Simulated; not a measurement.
W: enthalpy against pressure

W, Im-3m, a = 3.168 Å. The program: r2SCAN, PAW, 500 eV, Γ-centred 18×18×18 mesh on 1 atom, Gaussian smearing 0.10 eV; no spin polarisation. Cell and atoms are relaxed at each pressure, and no other structure is tried, so the rows at high pressure may lie past a change of phase. y is the enthalpy over the state at zero pressure; there V0 = 15.903 Å³/atom. The pressures are the targets, met within 0.01 GPa.

| P (GPa) | y (eV/atom) |
| --- | --- |
| -3.0 | -0.2991 |
| 0.0 | 0.0000 |
| 3.0 | 0.2964 |
| 8.0 | ? |
| 15.0 | 1.4564 |
| 30.0 | 2.8568 |
| 60.0 | 5.5125 |

Fit y = c1 P + c2 P² + c3 P³ to the other rows, say what c1 and c2 mean, and predict the missing value.

Least squares on the rows shown. y = 0.099152 P − 0.00014069 P² + 3.2346×10⁻⁷ P³. Since dH/dP = V, c1 is V0: 0.099152 eV/GPa × 160.2 = 15.884 Å³ against 15.903; c2 = −V0/(2B0) gives B0 = 352 GPa, where a Birch–Murnaghan fit to the volumes of the same runs (not shown) gives 320 GPa: a cubic over this range folds the higher terms into c2. At P = 8.0 the fit asked for gives 0.7844 eV/atom. The run gave 0.7844 eV/atom, the same to the digits shown.

The mesh isn't the same in all rows (18×18×18, 20×20×20). Spin–orbit coupling is left out, which can shift energies with elements as heavy as these.

Time and hardware: 7 of the runs behind this took 12 to 19 s of wall time each (median 18 s), on one thread of Arm Neoverse V2 or Intel Xeon Platinum 8375C (Ice Lake). Among them: r2SCAN cell relaxation, 18 s. Launch command: `dft run input.yaml --threads 1 --pin off --max-ram 2560MiB --backend cpu --events-out ev --progress --plain --runs-dir out`. The hosts were shared, and the program was a development build.
